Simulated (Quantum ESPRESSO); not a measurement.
# Si (Fd-3m) in Quantum ESPRESSO: further runs

Aim: see how the results for Si move with the level of theory and the settings. Levels: BLYP, vdW-DF-cx. Tasks: phonons.

All numbers are computed with Quantum ESPRESSO 7.5; they aren't measurements. Logs are shortened: lines on timing, memory, paths and dates and some standing lists are left out, and cuts for length are marked.

## (1) Starting point

It takes space group Fd-3m (No. 227, cubic). The conventional cell has a = 5.444 Å, b = 5.444 Å, c = 5.444 Å, α = 90.00°, β = 90.00°, γ = 90.00°. Si (site symmetry -43m) is surrounded by 4 Si at 2.36 Å.

## (2) Phonons, BLYP

Contents of pw.in:

```
&CONTROL
  calculation = 'scf'
  prefix = 'pwscf'
  outdir = './tmp'
  pseudo_dir = './pseudo'
  tprnfor = .true.
  tstress = .true.
  disk_io = 'low'
/
&SYSTEM
  ibrav = 0
  nat = 2
  ntyp = 1
  ecutwfc = 36
  nbnd = 9
  input_dft = 'blyp'
  occupations = 'smearing'
  smearing = 'fd'
  degauss = 0.00367493
/
&ELECTRONS
  conv_thr = 4d-10
  electron_maxstep = 120
  mixing_beta = 0.5
/
ATOMIC_SPECIES
Si    28.0850 Si.upf
CELL_PARAMETERS angstrom
   0.0000000000    2.7218511865    2.7218511865
   2.7218511865    0.0000000000    2.7218511865
   2.7218511865    2.7218511865    0.0000000000
ATOMIC_POSITIONS crystal
Si     0.5000000000    0.5000000000    0.5000000000
Si     0.7500000000    0.7500000000    0.7500000000
K_POINTS automatic
8 8 8 1 1 1
```

Contents of scf2.in:

```
&CONTROL
  calculation = 'scf'
  prefix = 'pwscf'
  outdir = './tmp'
  pseudo_dir = './pseudo'
  tprnfor = .true.
  tstress = .true.
  disk_io = 'low'
/
&SYSTEM
  ibrav = 0
  nat = 2
  ntyp = 1
  ecutwfc = 36
  nbnd = 9
  input_dft = 'blyp'
  occupations = 'fixed'
/
&ELECTRONS
  conv_thr = 1d-13
  electron_maxstep = 120
  mixing_beta = 0.5
  startingpot = 'file'
  startingwfc = 'file'
/
ATOMIC_SPECIES
Si    28.0850 Si.upf
CELL_PARAMETERS angstrom
   0.0000000000    2.7218511865    2.7218511865
   2.7218511865    0.0000000000    2.7218511865
   2.7218511865    2.7218511865    0.0000000000
ATOMIC_POSITIONS crystal
Si     0.5000000000    0.5000000000    0.5000000000
Si     0.7500000000    0.7500000000    0.7500000000
K_POINTS automatic
8 8 8 1 1 1
```

Contents of ph.in:

```
phonons of Si
&INPUTPH
  prefix = 'pwscf'
  outdir = './tmp'
  tr2_ph = 1d-16
  fildyn = 'dyn'
  niter_ph = 60
  alpha_mix(1) = 0.7
  epsil = .true.
/
0.0000000000 0.0000000000 0.0000000000
```

Contents of dynmat.in:

```
&INPUT
  fildyn = 'dyn'
  asr = 'crystal'
  lperm = .true.
  filout = 'dynmat.disp'
  fileig = 'dynmat.eig'
/
```

Contents of dynmat_lo.in:

```
&INPUT
  fildyn = 'dyn'
  asr = 'crystal'
  filout = 'dynmat_lo.disp'
  fileig = 'dynmat_lo.eig'
  q(1) = 0
  q(2) = 0
  q(3) = 1
/
```

Potentials or basis: PseudoDojo 0.4.1 SR PBE standard.

Command:

```bash
> OMP_NUM_THREADS=1 pw.x -in pw.in > pw.out
> OMP_NUM_THREADS=1 pw.x -in scf2.in > scf2.out
> OMP_NUM_THREADS=1 ph.x -in ph.in > ph.out
> OMP_NUM_THREADS=1 dynmat.x -in dynmat.in > dynmat.out
> OMP_NUM_THREADS=1 dynmat.x -in dynmat_lo.in > dynmat_lo.out
```

pw.out:

```text
This program is part of the open-source Quantum ESPRESSO suite
     for quantum simulation of materials; please cite
         "P. Giannozzi et al., J. Phys.:Condens. Matter 21 395502 (2009);
         "P. Giannozzi et al., J. Phys.:Condens. Matter 29 465901 (2017);
         "P. Giannozzi et al., J. Chem. Phys. 152 154105 (2020);
     in publications or presentations arising from this work. More details at

     IMPORTANT: XC functional enforced from input :
     Exchange-correlation= BLYP
                           (   1   3   1   3   0   0   0)
     Any further DFT definition will be discarded
     Please, verify this is what you really want

     Message from routine setup:
     using ibrav=0 with symmetry is DISCOURAGED, use correct ibrav instead

     G-vector sticks info
     --------------------
     sticks:   dense  smooth     PW     G-vecs:    dense   smooth      PW
     Sum         517     517    163                 7823     7823    1459

     Using Slab Decomposition

     bravais-lattice index     =            0
     lattice parameter (alat)  =       7.2741  a.u.
     unit-cell volume          =     272.1571 (a.u.)^3
     number of atoms/cell      =            2
     number of atomic types    =            1
     number of electrons       =         8.00
     number of Kohn-Sham states=            9
     kinetic-energy cutoff     =      36.0000  Ry
     charge density cutoff     =     144.0000  Ry
     scf convergence threshold =      4.0E-10
     mixing beta               =       0.5000
     number of iterations used =            8  plain     mixing
     Exchange-correlation= BLYP
                           (   1   3   1   3   0   0   0)

     celldm(1)=   7.274083  celldm(2)=   0.000000  celldm(3)=   0.000000
     celldm(4)=   0.000000  celldm(5)=   0.000000  celldm(6)=   0.000000

     crystal axes: (cart. coord. in units of alat)
               a(1) = (   0.000000   0.707107   0.707107 )
               a(2) = (   0.707107   0.000000   0.707107 )
               a(3) = (   0.707107   0.707107   0.000000 )

     reciprocal axes: (cart. coord. in units 2 pi/alat)
               b(1) = ( -0.707107  0.707107  0.707107 )
               b(2) = (  0.707107 -0.707107  0.707107 )
               b(3) = (  0.707107  0.707107 -0.707107 )

     PseudoPot. # 1 for Si read from file:
     Si.upf
     Pseudo is Norm-conserving + core correction, Zval =  4.0
     Generated using ONCVPSP code by D. R. Hamann
     Using radial grid of 1510 points,  6 beta functions with:
                l(1) =   0
                l(2) =   0
                l(3) =   1
                l(4) =   1
                l(5) =   2
                l(6) =   2

     atomic species   valence    mass     pseudopotential
     Si                4.00    28.08500     Si( 1.00)

     48 Sym. Ops., with inversion, found (24 have fractional translation)

   Cartesian axes

     site n.     atom                  positions (alat units)
         1        Si     tau(   1) = (   0.7071068   0.7071068   0.7071068  )
         2        Si     tau(   2) = (   1.0606602   1.0606602   1.0606602  )

     number of k points=    60  Fermi-Dirac smearing, width (Ry)=  0.0037
                       cart. coord. in units 2pi/alat
        k(    1) = (   0.0441942   0.0441942   0.0441942), wk =   0.0078125
        k(    2) = (   0.1325825   0.1325825  -0.0441942), wk =   0.0234375
        k(    3) = (   0.2209709   0.2209709  -0.1325825), wk =   0.0234375
        k(    4) = (   0.3093592   0.3093592  -0.2209709), wk =   0.0234375
        k(    5) = (  -0.3093592  -0.3093592   0.3977476), wk =   0.0234375
        k(    6) = (  -0.2209709  -0.2209709   0.3093592), wk =   0.0234375
[... 52 lines left out ...]
        k(   59) = (   0.3093592   0.3093592   0.3093592), wk =   0.0078125
        k(   60) = (  -0.3093592  -0.3093592   0.9280777), wk =   0.0234375

     Dense  grid:     7823 G-vectors     FFT dimensions: (  32,  32,  32)

     Initial potential from superposition of free atoms

     starting charge       7.9988, renormalised to       8.0000
     Starting wfcs are    8 randomized atomic wfcs +    1 random wfcs

     Self-consistent Calculation

     iteration #  1     ecut=    36.00 Ry     beta= 0.50
     Davidson diagonalization with overlap
     ethr =  1.00E-02,  avg # of iterations =  6.6

     Threshold (ethr) on eigenvalues was too large:
     Diagonalizing with lowered threshold

     Davidson diagonalization with overlap
     ethr =  7.79E-04,  avg # of iterations =  1.4

     total energy              =     -16.73099520 Ry
     estimated scf accuracy    <       0.06555763 Ry

     iteration #  2     ecut=    36.00 Ry     beta= 0.50
     Davidson diagonalization with overlap
     ethr =  8.19E-04,  avg # of iterations =  1.0

     total energy              =     -16.73174713 Ry
     estimated scf accuracy    <       0.01202057 Ry

     iteration #  3     ecut=    36.00 Ry     beta= 0.50
     Davidson diagonalization with overlap
     ethr =  1.50E-04,  avg # of iterations =  2.7

     total energy              =     -16.73249681 Ry
     estimated scf accuracy    <       0.00023584 Ry

     iteration #  4     ecut=    36.00 Ry     beta= 0.50
     Davidson diagonalization with overlap
     ethr =  2.95E-06,  avg # of iterations =  7.3

     total energy              =     -16.73253488 Ry
     estimated scf accuracy    <       0.00000676 Ry

     iteration #  5     ecut=    36.00 Ry     beta= 0.50
     Davidson diagonalization with overlap
     ethr =  8.45E-08,  avg # of iterations =  2.0

     total energy              =     -16.73253662 Ry
     estimated scf accuracy    <       0.00000015 Ry

     iteration #  6     ecut=    36.00 Ry     beta= 0.50
     Davidson diagonalization with overlap
     ethr =  1.88E-09,  avg # of iterations =  2.8

     total energy              =     -16.73253672 Ry
     estimated scf accuracy    <          4.2E-09 Ry

     iteration #  7     ecut=    36.00 Ry     beta= 0.50
     Davidson diagonalization with overlap
     ethr =  5.19E-11,  avg # of iterations =  2.6

     End of self-consistent calculation

          k = 0.0442 0.0442 0.0442 (   956 PWs)   bands (ev):

    -5.1687   6.0846   6.5173   6.5173   9.3550   9.4289   9.4289  10.3278
    14.3175

          k = 0.1326 0.1326-0.0442 (   978 PWs)   bands (ev):

    -4.9014   4.6024   5.7447   6.4008   9.4132   9.6758   9.9532  11.7803
    13.5199

          k = 0.2210 0.2210-0.1326 (   980 PWs)   bands (ev):

    -4.2570   2.3964   5.2637   5.9504   8.9731  10.1719  10.4464  13.3471
    13.5577

          k = 0.3094 0.3094-0.2210 (   996 PWs)   bands (ev):

    -3.3611   0.5228   5.0472   5.5510   8.6587  10.2423  10.2546  14.6785
    15.0345

          k =-0.3094-0.3094 0.3977 (   991 PWs)   bands (ev):

    -2.9192  -0.1699   5.0941   5.3379   8.5774  10.0547  10.3174  14.7970
    16.1283

          k =-0.2210-0.2210 0.3094 (   990 PWs)   bands (ev):

    -3.6673   1.0765   5.3616   5.3763   8.7422  10.0594  10.5654  13.7097
    15.4133

          k =-0.1326-0.1326 0.2210 (   979 PWs)   bands (ev):

    -4.5095   3.1213   5.6366   5.8327   9.0926   9.9125  10.6058  12.5165
    13.9984

          k =-0.0442-0.0442 0.1326 (   973 PWs)   bands (ev):

    -5.0344   5.3461   6.1091   6.2617   9.1525   9.7195   9.9915  11.0511
    13.6291

          k = 0.2210 0.0442 0.0442 (   982 PWs)   bands (ev):

    -4.7669   4.4560   5.5657   5.6487   8.7442  10.4717  10.8383  11.4030
    13.3597
[... 61 lines left out ...]
          k = 0.5745 0.0442 0.0442 (   998 PWs)   bands (ev):

    -2.4442   0.3566   3.7955   4.0024   7.5707   8.2882  15.0099  15.0165
    18.1549

          k =-0.0442-0.5745 0.6629 (   990 PWs)   bands (ev):

    -1.5388  -0.6304   3.2558   3.7689   8.0001   8.7169  14.7780  15.8279
    16.4014

          k = 0.0442-0.4861 0.5745 (   994 PWs)   bands (ev):

    -1.6403  -0.4624   2.5457   4.0794   8.3621  10.9346  13.2560  14.4218
    14.9453

          k = 0.1326-0.3977 0.4861 (   991 PWs)   bands (ev):

    -2.3956  -0.0393   3.0824   4.6696   9.0219  10.9607  12.4878  13.7516
    14.3321

          k = 0.2210-0.3094 0.3977 (   995 PWs)   bands (ev):

    -3.0011   0.1214   4.5586   5.2422   9.0251   9.9920  10.7498  14.3510
    15.6520

          k =-0.6629 0.0442 0.0442 (   995 PWs)   bands (ev):

    -1.5887  -0.6470   3.6591   3.8822   7.5735   7.9284  16.1108  16.1823
    17.5484

          k =-0.5745 0.1326-0.0442 (   996 PWs)   bands (ev):

    -2.3598   0.2924   3.4109   3.9265   8.0818   8.9729  13.6993  15.0104
    17.1861

          k =-0.4861 0.2210-0.1326 (   995 PWs)   bands (ev):

    -2.8315   0.5665   3.4722   4.5157   8.7773  11.2593  11.5090  12.6931
    16.6794

          k =-0.4861 0.0442 0.0442 (  1005 PWs)   bands (ev):

    -3.2002   1.3994   4.0681   4.2404   7.6958   8.8678  13.8361  13.9113
    16.8942

          k =-0.3977 0.1326-0.0442 (   995 PWs)   bands (ev):

    -3.7280   2.1111   4.1221   4.7530   8.5452  10.1400  11.7334  12.7053
    15.4962

          k =-0.3094 0.0442 0.0442 (   988 PWs)   bands (ev):

    -4.3690   3.4813   5.0128   5.0402   8.3165  10.4898  11.6526  11.8086
    14.2749

          k = 0.1326 0.1326 0.1326 (   989 PWs)   bands (ev):

    -4.7702   3.8882   6.0904   6.0904   8.9793  10.0383  10.0383  12.4314
    13.8366

          k = 0.2210 0.2210 0.0442 (   982 PWs)   bands (ev):

    -4.3792   3.0459   4.6243   6.1030   9.6235  10.1747  10.4437  12.5099
    13.0145

          k = 0.3094 0.3094-0.0442 (   993 PWs)   bands (ev):

    -3.6349   1.6789   3.5609   5.6107   9.4819  10.9341  11.1149  12.8039
    13.1106

          k =-0.3094-0.3094 0.5745 (   992 PWs)   bands (ev):

    -2.7472   0.2034   3.4049   5.0904   8.9913  11.1062  11.3218  14.6441
    14.7238

          k =-0.2210-0.2210 0.4861 (   997 PWs)   bands (ev):

    -2.7315   0.1751   3.6993   4.7790   8.7159  11.1771  11.6587  12.6747
    16.4434

          k =-0.1326-0.1326 0.3977 (   994 PWs)   bands (ev):

    -3.6177   1.6759   4.3036   4.7579   8.6395  10.8424  11.4451  12.0185
    16.4133

          k = 0.3094 0.1326 0.1326 (   983 PWs)   bands (ev):

    -4.1232   2.3858   5.1156   5.1705   9.0180  10.3863  11.2742  11.6899
    15.2206

          k = 0.3977 0.2210 0.0442 (   999 PWs)   bands (ev):
[... 74 lines left out ...]
          k = 0.3977 0.2210 0.2210 (   995 PWs)   bands (ev):

    -3.2270   0.5643   4.5874   5.0457   8.9510  10.2926  11.0297  13.1020
    16.0534

          k =-0.2210-0.3977 0.8397 (   993 PWs)   bands (ev):

    -2.6103   0.1984   3.3002   4.5870   9.7190  10.0656  12.5983  12.8179
    15.2420

          k =-0.1326-0.3094 0.7513 (   997 PWs)   bands (ev):

    -1.7960  -0.2764   2.5181   3.8899   9.3765  11.6000  12.4096  12.9440
    14.9401

          k =-0.8397 0.2210 0.2210 (   993 PWs)   bands (ev):

    -2.2541  -0.0831   2.9155   4.5889   8.4572  12.1036  12.4261  12.5589
    15.8411

          k = 0.3094 0.3094 0.3094 (   987 PWs)   bands (ev):

    -3.1342   0.0637   5.4632   5.4632   8.2789  10.1500  10.1500  14.7048
    16.3543

          k =-0.3094-0.3094 0.9281 (   998 PWs)   bands (ev):

    -2.7859  -0.1134   4.2751   5.2024   8.9829  10.2847  10.7253  15.0229
    15.6017

     the Fermi energy is     7.0197 ev

!    total energy              =     -16.73253672 Ry
     estimated scf accuracy    <          1.4E-10 Ry
     smearing contrib. (-TS)   =      -0.00000007 Ry
     internal energy E=F+TS    =     -16.73253666 Ry

     The total energy is F=E-TS. E is the sum of the following terms:
     one-electron contribution =       4.87903964 Ry
     hartree contribution      =       1.15480145 Ry
     xc contribution           =      -6.00971869 Ry
     ewald contribution        =     -16.75665906 Ry

     convergence has been achieved in   7 iterations

     Forces acting on atoms (cartesian axes, Ry/au):

     atom    1 type  1   force =     0.00000000   -0.00000000    0.00000000
     atom    2 type  1   force =    -0.00000000    0.00000000   -0.00000000

     Total force =     0.000000     Total SCF correction =     0.000000

     Computing stress (Cartesian axis) and pressure

          total   stress  (Ry/bohr**3)                   (kbar)     P=       49.78
   0.00033839   0.00000000  -0.00000000           49.78        0.00       -0.00
   0.00000000   0.00033839   0.00000000            0.00       49.78        0.00
  -0.00000000   0.00000000   0.00033839           -0.00        0.00       49.78

=------------------------------------------------------------------------------=
   JOB DONE.
=------------------------------------------------------------------------------=
```

Wall time 88 s (1 thread of Arm Neoverse V1, shared host); peak memory 0.05 GiB.

Results:

```yaml
Free_energy: -227.6578 eV
Pressure_after_relaxing: 5.0 GPa
Electronic_dielectric_tensor_diagonal: 12.16
Born_charges_mean_of_the_diagonal: Si -0.00 e
Highest_phonon_frequency_at_Γ: 515 cm⁻¹
Static_dielectric_tensor_diagonal: 12.16
```

Phonon frequencies in cm⁻¹ (negative: imaginary):
| q point | frequencies |
| --- | --- |
| (0.000, 0.000, 0.000) | 13 13 13 515 515 515 |

Electronic dielectric tensor:
```
12.16  0.00  0.00
 0.00 12.16  0.00
 0.00  0.00 12.16
```

Born effective charge tensors (e):
atom 1, Si
```
0.00 0.00 0.00
0.00 0.00 0.00
0.00 0.00 0.00
```
atom 2, Si
```
0.00 0.00 0.00
0.00 0.00 0.00
0.00 0.00 0.00
```

Optical modes at Γ, degenerate ones joined, polar ones without the macroscopic field:
```csv
cm⁻¹,components,symmetry,active in,"IR intensity, summed ((D/Å)²/amu)"
515,3,T2g,Raman,0.00
```

Static dielectric tensor, electrons and zone-centre modes:
```
12.16  0.00  0.00
 0.00 12.16  0.00
 0.00  0.00 12.16
```

Caveat: the potentials were made for another functional, which shifts forces and pressure; the cell is more than 3 GPa from zero pressure, which shifts response properties.

(Part 1 of 2 ends here.)
